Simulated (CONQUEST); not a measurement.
Crystal: MnRh.

```
CELL_PARAMETERS angstrom
3.04400 0.00000 0.00000
0.00000 3.04400 0.00000
0.00000 0.00000 3.04400
ATOMIC_POSITIONS crystal
Rh 0.50000 0.50000 0.50000
Mn 0.00000 0.00000 0.00000
```

| Item | Value |
| --- | --- |
| Program | CONQUEST 1.3 |
| Task | single point |
| Functional | PBE |
| Potentials or basis | PseudoDojo NC PBE, DZP, grid cutoff 150 Ha |
| k mesh | 9 × 9 × 9 |
| Occupations | fermi-dirac, width 0.05 eV |
| Spin | collinear spin, ferromagnetic start |
| Starting moments | [0.6, 4.0] μB |

On this cell: pressure 0.2 GPa; largest force zero by symmetry; net moment 4.09 μB per cell; site moments Rh +0.26; Mn +3.83 μB; band gap on the k mesh none (metal or under the smearing width).

The same run follows on a disturbed copy (atoms moved at random, drawn with an rms of 0.05 Å):

```
Rh Mn
1.0
     3.04400    0.00000    0.00000
     0.00000    3.04400    0.00000
     0.00000    0.00000    3.04400
Rh Mn
1 1
Direct
  0.51121 0.48906 0.48275
  0.01042 0.98438 0.00438
```

Question: What does the disturbed cell give?

Answer: The energy (extrapolated to zero smearing) moves by +7.7 meV/atom; pressure 0.7 GPa; largest force 0.478 eV/Å; net moment 4.09 μB per cell; site moments Rh +0.26; Mn +3.83 μB; band gap on the k mesh none (metal or under the smearing width).

Forces in eV/Å, atoms in the order of the input:
```
Rh  -0.009 -0.109  0.465
Mn   0.017  0.101 -0.467
```

Stress tensor (GPa, compression positive):
```
 0.78 -0.07  0.06
-0.07  0.79 -0.12
 0.06 -0.12  0.55
```

Caveats: moments can come out somewhat high in this basis; the basis of atomic orbitals isn't converged, which shifts pressures, moduli and gaps.

Time and hardware: of two timed runs behind this (PBE single point), the shorter took 5.1 min of wall time and the longer 5.6 min, on one thread of Intel Xeon at 2.8 GHz (Skylake/Cascade Lake). Launch command: `OMP_NUM_THREADS=1 Conquest`. The hosts were shared with other jobs.
